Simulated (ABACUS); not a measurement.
# NbTe2 (P-3m1) in ABACUS: reference runs

How does NbTe2 come out in PBE? The cell is run as given and disturbed.

All numbers are computed with ABACUS 3.10.1; they aren't measurements. Logs are shortened: lines on timing, memory, paths and dates and some standing lists are left out, and cuts for length are marked.

## 1. The crystal as given

Symmetry: P-3m1, No. 164, trigonal system. The conventional cell has a = 3.720 Å, b = 3.720 Å, c = 7.148 Å, α = 90.00°, β = 90.00°, γ = 120.00°. Te (site symmetry 3m) has 3 Nb at 2.81 Å as nearest neighbours. Nb (site symmetry -3m) is surrounded by 6 Te at 2.81 Å.

Measurements of this composition are mostly on another form, of space group No. 12.

## 2. Single point, PBE

INPUT

```
INPUT_PARAMETERS
suffix              NbTe2
calculation         scf
basis_type          pw
pseudo_dir          ./
symmetry            1
dft_functional      pbe
ecutwfc             83
pseudo_rcut         10
nspin               1
nbands              28
ks_solver           dav
smearing_method     fd
smearing_sigma      0.00367493
scf_thr             1e-08
scf_nmax            100
mixing_type         broyden
mixing_beta         0.7
cal_force           1
cal_stress          1
kpar                4
```

STRU

```
ATOMIC_SPECIES
Te 127.6000 Te.upf
Nb 92.9064 Nb.upf

LATTICE_CONSTANT
1.8897261246

LATTICE_VECTORS
3.7204640793 0.0000000000 0.0000000000
-1.8602320396 3.2220164065 0.0000000000
0.0000000000 0.0000000000 7.1482664684

ATOMIC_POSITIONS
Direct

Te
0.0
2
0.3333333333 0.6666666667 0.2543677700 1 1 1
0.6666666667 0.3333333333 0.7456322300 1 1 1

Nb
0.0
1
0.0000000000 0.0000000000 0.0000000000 1 1 1
```

KPT

```
K_POINTS
0
Gamma
8 8 4 0 0 0
```

Potentials or basis: PseudoDojo NC SR 0.4.1 PBE standard, plane waves.

Started as:

```sh
$ OMP_NUM_THREADS=1 mpirun -np 4 abacus > log
```

running log:

```text
ABACUS v3.10.1

               Atomic-orbital Based Ab-initio Computation at UStc

 ------------------------------------------------------------------------------------

 READING GENERAL INFORMATION
                           global_out_dir = OUT.NbTe2/
                           global_in_card = INPUT
                               pseudo_dir = ./
                              orbital_dir =
                                    DSIZE = 4
                                    GSIZE = 1

 READING UNITCELL INFORMATION
                                    ntype = 2
                  lattice constant (Bohr) = 1.88973
              lattice constant (Angstrom) = 1

 READING ATOM TYPE 1
                               atom label = Te
                      L=0, number of zeta = 1
                      L=1, number of zeta = 1
                      L=2, number of zeta = 1
             number of atom for this type = 2

 READING ATOM TYPE 2
                               atom label = Nb
                      L=0, number of zeta = 1
                      L=1, number of zeta = 1
                      L=2, number of zeta = 1
             number of atom for this type = 1

                        TOTAL ATOM NUMBER = 3
DIRECT COORDINATES
    atom                   x                   y                   z     mag                  vx                  vy                  vz
taud_Te1            0.3333333333        0.6666666667        0.2543677700  0.0000        0.0000000000        0.0000000000        0.0000000000
taud_Te2            0.6666666667        0.3333333333        0.7456322300  0.0000        0.0000000000        0.0000000000        0.0000000000
taud_Nb1            0.0000000000        0.0000000000        0.0000000000  0.0000        0.0000000000        0.0000000000        0.0000000000

                          Volume (Bohr^3) = 578.259
                             Volume (A^3) = 85.689

 Lattice vectors: (Cartesian coordinate: in unit of a_0)
             +3.72046                  +0                  +0
             -1.86023            +3.22202                  +0
                   +0                  +0            +7.14827
 Reciprocal vectors: (Cartesian coordinate: in unit of 2 pi/a_0)
            +0.268784           +0.155182                  -0
                   -0           +0.310365                  -0
                   +0                  -0           +0.139894
 The esolver type has been set to : ksdft_pw

                PAO radial cut off (Bohr) = 10

 Read in pseudopotential file is Te.upf
                     pseudopotential type = NC
          exchange-correlation functional = PBE
                 nonlocal core correction = 1
                        valence electrons = 16
                                     lmax = 2
                           number of zeta = 3
                     number of projectors = 6
                           L of projector = 0
[... 5 lines left out ...]
                PAO radial cut off (Bohr) = 10

 Read in pseudopotential file is Nb.upf
                     pseudopotential type = NC
          exchange-correlation functional = PBE
                 nonlocal core correction = 1
                        valence electrons = 13
                                     lmax = 2
                           number of zeta = 4
                     number of projectors = 6
                           L of projector = 0
                           L of projector = 0
                           L of projector = 1
                           L of projector = 1
                           L of projector = 2
                           L of projector = 2
     initial pseudo atomic orbital number = 28

 SETUP THE ELECTRONS NUMBER
            electron number of element Te = 16
      total electron number of element Te = 32
            electron number of element Nb = 13
      total electron number of element Nb = 13
            AUTOSET number of electrons:  = 45
                           occupied bands = 23
                                   NBANDS = 28
                                   NLOCAL = 27

%%%%%%%%%%%%%%%%%%%%%%%%%%%%%%%%%%%%%%%%%%%%%%%%%%%%%%%%%%%%%%%%%%%%%%%%%%%%%%%%%%%%%%%%%%%%%%%%%%%%%%%%%%
 Warning: the number of valence electrons in pseudopotential > 6 for Te: [Kr] 4d10 5s2 5p4
 Warning: the number of valence electrons in pseudopotential > 5 for Nb: [Kr] 4d4 5s1
 Pseudopotentials with additional electrons can yield (more) accurate outcomes, but may be less efficient.
 If you're confident that your chosen pseudopotential is appropriate, you can safely ignore this warning.
%%%%%%%%%%%%%%%%%%%%%%%%%%%%%%%%%%%%%%%%%%%%%%%%%%%%%%%%%%%%%%%%%%%%%%%%%%%%%%%%%%%%%%%%%%%%%%%%%%%%%%%%%%

 SETUP THE PLANE WAVE BASIS
 energy cutoff for charge/potential (unit:Ry) = 332
            fft grid for charge/potential = [ 45, 45, 80 ]
                        fft grid division = [ 1, 1, 1 ]
        big fft grid for charge/potential = [ 45, 45, 80 ]
                                     nbxx = 162000
                                     nrxx = 162000

 SETUP PLANE WAVES FOR CHARGE/POTENTIAL
                    number of plane waves = 59077
                         number of sticks = 1135

 PARALLEL PW FOR CHARGE/POTENTIAL
     PROC   COLUMNS(POT)             PW
        1           1135          59077
 --------------- sum -------------------
        1           1135          59077
                            number of |g| = 2703
                                  max |g| = 29.9898
                                  min |g| = 0

----------- Double Check Mixing Parameters Begin ------------
mixing_type: broyden
mixing_beta: 0.7
mixing_gg0: 1
mixing_gg0_min: 0.1
mixing_ndim: 8
----------- Double Check Mixing Parameters End ------------

 LATTICE VECTORS: (CARTESIAN COORDINATE: IN UNIT OF A0)
             +3.72046                  +0                  +0
             -1.86023            +3.22202                  +0
                   +0                  +0            +7.14827
                       right hand lattice = 1
                                   NORM_A = 3.72046
                                   NORM_B = 3.72046
                                   NORM_C = 7.14827
                           ALPHA (DEGREE) = 90
                           BETA  (DEGREE) = 90
                           GAMMA (DEGREE) = 120

 The lattice vectors have been changed (STRU_SIMPLE.cif)

(for optimal symmetric configuration:)
                             BRAVAIS TYPE = 4
                     BRAVAIS LATTICE NAME = 04. Hexagonal cell
                                    ibrav = 4
                                    IBRAV = 4
                                  BRAVAIS = HEXAGONAL CELL
                       LATTICE CONSTANT A = 3.72046
                                C/A RATIO = 1.92134
Original cell was already a primitive cell.
                        ROTATION MATRICES = 24
              PURE POINT GROUP OPERATIONS = 12
                   SPACE GROUP OPERATIONS = 12
                                       C2 = 3
                                       C3 = 2
                                       C4 = 0
                                       C6 = 0
                                       S1 = 3
                                       S3 = 0
                                       S4 = 0
                                       S6 = 2
                              POINT GROUP = D_3d
                                       C2 = 3
                                       C3 = 2
                                       C4 = 0
                                       C6 = 0
                                       S1 = 3
                                       S3 = 0
                                       S4 = 0
                                       S6 = 2
               POINT GROUP IN SPACE GROUP = D_3d

 SETUP K-POINTS
                                    nspin = 1
                   Input type of k points = Monkhorst-Pack(Gamma)
                                   nkstot = 256
                       right hand lattice = 1
(for reciprocal lattice: )
                             BRAVAIS TYPE = 4
                     BRAVAIS LATTICE NAME = 04. Hexagonal cell
                                    ibrav = 4
                       right hand lattice = 1
(for k-lattice: )
                             BRAVAIS TYPE = 4
                     BRAVAIS LATTICE NAME = 04. Hexagonal cell
                                    ibrav = 4
                       right hand lattice = 1
                        ROTATION MATRICES = 24
                               nkstot_ibz = 35
K-POINTS REDUCTION ACCORDING TO SYMMETRY
     IBZ    DIRECT_X    DIRECT_Y    DIRECT_Z  WEIGHT  ibz2bz
       1  0.00000000  0.00000000  0.00000000  0.0039       0
       2 -0.12500000  0.12500000  0.00000000  0.0234       1
       3 -0.25000000  0.25000000  0.00000000  0.0234       2
       4 -0.37500000  0.37500000  0.00000000  0.0234       3
       5  0.50000000  0.50000000  0.00000000  0.0117       4
       6 -0.12500000  0.25000000  0.00000000  0.0234       9
[... 22 lines left out ...]
      29 -0.37500000  0.37500000  0.50000000  0.0234     131
      30  0.50000000  0.50000000  0.50000000  0.0117     132
[... 5 further k points ...]

                               nkstot now = 35
[... K-POINTS DIRECT COORDINATES: 35 rows ...]

           k-point number in this process = 9
       minimum distributed K point number = 8
[... stars of the k points ...]

[... K-POINTS CARTESIAN COORDINATES: 9 rows ...]

[... K-POINTS DIRECT COORDINATES: 9 rows ...]

 SETUP PLANE WAVES FOR WAVE FUNCTIONS
     energy cutoff for wavefunc (unit:Ry) = 83
              fft grid for wave functions = [ 45, 45, 80 ]
                    number of plane waves = 9787
                         number of sticks = 349

 PARALLEL PW FOR WAVE FUNCTIONS
     PROC   COLUMNS(POT)             PW
        1            349           9787
 --------------- sum -------------------
        1            349           9787

 SETUP NONLOCAL PSEUDOPOTENTIALS IN PLANE WAVE BASIS
 Te non-local projectors:
 projector 1 L=0
 projector 2 L=0
 projector 3 L=1
 projector 4 L=1
 projector 5 L=2
 projector 6 L=2
 Nb non-local projectors:
 projector 1 L=0
 projector 2 L=0
 projector 3 L=1
 projector 4 L=1
 projector 5 L=2
 projector 6 L=2
      TOTAL NUMBER OF NONLOCAL PROJECTORS = 54

 Init Non-Local PseudoPotential table :
 Init Non-Local-Pseudopotential done.

                                     npwx = 7413

 Make real space PAO into reciprocal space.
       max mesh points in Pseudopotential = 1001
     dq(describe PAO in reciprocal space) = 0.01
                                    max q = 1098

 number of pseudo atomic orbitals for Te is 3
WARNING: norm of atomic wavefunction # 3 of atomic type Te is 0.999974, renormalized

 number of pseudo atomic orbitals for Nb is 4
WARNING: norm of atomic wavefunction # 3 of atomic type Nb is 0.999884, renormalized
WARNING: norm of atomic wavefunction # 4 of atomic type Nb is 0.999302, renormalized

 -------------------------------------------
 SELF-CONSISTENT
 -------------------------------------------
                                 init_chg = atomic

 PW ALGORITHM --------------- ION=   1  ELEC=   1--------------------------------

 Notice: Threshold on eigenvalues was too large.
 hsover_error=0.45 > DRHO=0.264046
 Origin diag ethr = 0.01
 New diag ethr = 0.000586769

 Density error is 0.262528203934
                          Error Threshold = 0.000586769306791
----------------------------------------------------------
     Energy           Rydberg                 eV
----------------------------------------------------------
 E_KohnSham     -543.9905863339      -7401.3716325014
 E_Harris       -546.3591640435      -7433.5977855080
 E_Fermi        0.8386047178         11.4098025316
----------------------------------------------------------
[... 87 lines left out ...]
 Density error is 3.16057956724e-09
                          Error Threshold = 2.65885353056e-11
----------------------------------------------------------
     Energy           Rydberg                 eV
----------------------------------------------------------
 E_KohnSham     -544.0983920563      -7402.8384046041
 E_KS(sigma->0) -544.0976065778      -7402.8277176202
 E_Harris       -544.0980137937      -7402.8332580764
 E_band         -45.7248116585       -622.1179785330
 E_one_elec     -242.1968392946      -3295.2570519966
 E_Hartree      138.2205111004       1880.5865314379
 E_xc           -124.6392842783      -1695.8044608262
 E_Ewald        -315.4812086268      -4292.3420492514
 E_entropy(-TS) -0.0015709571        -0.0213739678
 E_descf        0.0000000000         0.0000000000
 E_exx          0.0000000000         0.0000000000
 E_Fermi        0.8060353360         10.9666733587
----------------------------------------------------------

 charge density convergence is achieved
 final etot is -7402.8384046 eV
 EFERMI = 10.966673359 eV

 STATE ENERGY(eV) AND OCCUPATIONS    NSPIN == 1
 1/9 kpoint (Cartesian) = 0.0000 0.0000 0.0000 (7413 pws)
       1       -44.5121     0.00781250
       2       -25.8503     0.00781250
       3       -25.8503     0.00781250
       4       -25.8476     0.00781250
       5       -25.8476     0.00781250
       6       -25.8146     0.00781250
[... 170 lines left out ...]
      27        14.2765    8.35260e-31
      28        17.4028    5.85777e-58

[... levels at 3 further k points ...]

------------------------------------------------------------------------------------------
 TOTAL-FORCE (eV/Angstrom)
------------------------------------------------------------------------------------------
                       Te1         0.0000000000         0.0000000000         0.1368779214
                       Te2         0.0000000000         0.0000000000        -0.1368779214
                       Nb1         0.0000000000         0.0000000000         0.0000000000
------------------------------------------------------------------------------------------

----------------------------------------------------------------
 TOTAL-STRESS (KBAR)
----------------------------------------------------------------
        -5.3991841743         0.0000000001         0.0000000000
         0.0000000001        -5.3991841745        -0.0000000000
        -0.0000000000         0.0000000000         7.3999794807
----------------------------------------------------------------
 TOTAL-PRESSURE: -1.132796 KBAR

 --------------------------------------------
 !FINAL_ETOT_IS -7402.8384046041082911 eV
 --------------------------------------------
```

Run time: 14 s. Hardware: 4 MPI ranks of AMD EPYC 9R05 (Zen 5), shared host; peak memory 0.72 GiB.

Results:

```
Free energy            : -7402.8384 eV
Pressure               : -0.1 GPa
Largest force          : 0.137 eV/Å
Band gap on the k mesh : none (metal or under the smearing width)
```

Forces in eV/Å, atoms in the order of the input:
```
Te   0.000  0.000  0.137
Te   0.000  0.000 -0.137
Nb   0.000  0.000  0.000
```

Stress tensor (GPa, compression positive):
```
-0.54  0.00  0.00
 0.00 -0.54  0.00
 0.00  0.00  0.74
```

Caveat: this functional lacks dispersion, which binds the layers, so the pressure and a relaxed spacing across them are unreliable.

[end of part 1 of 2]
